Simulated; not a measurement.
All cells below were computed with PBE (plane-wave PAW, no spin polarisation, atoms fixed as given).

**Question.** Rank them by pressure, from most stretched to most compressed.
A.
TiPbO3 (420 eV, 5×7×5 mesh on the cell that ran, as a rule the primitive one, fermi-dirac 0.1 eV)
Space group P4mm (No. 99). a = 3.853 Å, b = 3.853 Å, c = 4.087 Å, α = 90.00°, β = 90.00°, γ = 90.00°
```tsv
atom	site	symmetry	x	y	z
Pb	1a	4mm	0.0000	0.0000	0.0000
Ti	1b	4mm	0.5000	0.5000	0.5368
O	1b	4mm	0.5000	0.5000	0.1100
O	2c	2mm.	0.5000	0.0000	0.6090
```
B.
LaGeAu (420 eV, 9×9×4 mesh on the cell that ran, as a rule the primitive one, fermi-dirac 0.1 eV)
Space group P6_3mc (No. 186). a = 4.531 Å, b = 4.531 Å, c = 8.286 Å, α = 90.00°, β = 90.00°, γ = 120.00°
| atom | site | symmetry | x | y | z |
| --- | --- | --- | --- | --- | --- |
| La | 2a | 3m. | 0.0000 | 0.0000 | 0.0096 |
| Au | 2b | 3m. | 0.3333 | 0.6667 | 0.2500 |
| Ge | 2b | 3m. | 0.3333 | 0.6667 | 0.7773 |
C.
LiTiSe2 (420 eV, 8×8×4 mesh on the cell that ran, as a rule the primitive one, methfessel-paxton 0.0937 eV)
```cif
data_structure
_symmetry_space_group_name_H-M 'P-3m1'
_symmetry_Int_Tables_number 164
_cell_length_a 3.5779
_cell_length_b 3.5779
_cell_length_c 6.4005
_cell_angle_alpha 90.000
_cell_angle_beta 90.000
_cell_angle_gamma 120.000
_cell_volume 70.96
loop_
_atom_site_label
_atom_site_type_symbol
_atom_site_symmetry_multiplicity
_atom_site_Wyckoff_symbol
_atom_site_fract_x
_atom_site_fract_y
_atom_site_fract_z
_atom_site_occupancy
Ti1 Ti 1 a 0.00000 0.00000 0.00000 1
Se1 Se 2 d 0.66667 0.33333 0.23800 1
Li1 Li 1 b 0.00000 0.00000 0.50000 1
```

**Answer.** B (-1.0 GPa), C (3.7 GPa), A (12.6 GPa).

Origins: TiPbO3, a database entry at a rescaled volume; LiTiSe2, a known structure type with other elements, at an estimated volume; LaGeAu, a database entry at a rescaled volume. Caveats for one or more cells: atoms or cell far from equilibrium; many states at the Fermi level without spin polarisation, so a magnetic state may lie lower.

Time and hardware: 3 timed runs behind this (inputs of 4 to 10 atoms) took 25 to 68 s of wall time each, on one thread (processor not recorded). The program was a development build.
